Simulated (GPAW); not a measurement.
A run of GPAW 26.7.0 is set up as follows.

File run.py:

```python
from ase.io import read
from gpaw import PW
from gpaw.dft import DFT

atoms = read('AlAs.xyz')

dft = DFT(atoms,
          mode=PW(600),
          xc='PBE',
          kpts={'size': (9, 9, 9), 'gamma': True},
          occupations={'name': 'fermi-dirac', 'width': 0.05},
          nbands=11,
          convergence={'density': 1e-05, 'energy': 1e-05},
          maxiter=150,
          txt='gpaw.txt')
print(f'Energy: {dft.calculate_energy():.6f} eV')
print('Forces (eV/A):')
print(dft.calculate_forces().round(4))
print('Stress (eV/A^3):', dft.calculate_stress().round(6))
dft.write_gpw_file('gs.gpw')
```

Contents of AlAs.xyz:

```xyz
2
Lattice="0.0000000000 2.6484560000 2.6484560000 2.6484560000 0.0000000000 2.6484560000 2.6484560000 2.6484560000 0.0000000000" Properties=species:S:1:pos:R:3 pbc="T T T"
As     0.0000000000      0.0000000000      0.0000000000
Al     2.6484560000      2.6484560000      2.6484560000
```

Potentials or basis: GPAW PAW data sets (gpaw-data 1.2.1), pw.

Command:

```console
$ OMP_NUM_THREADS=1 python run.py
```

(1) Estimate the band gap on the k mesh.

(2) Estimate the pressure.

## Answers

(1) none (metal or under the smearing width).

(2) 0.4 GPa.

Timing: the PBE single point behind this (2 atoms in its input) needed 11 s (wall time) on one thread of AMD EPYC 7B13 (Zen 3). The host was shared with other jobs.
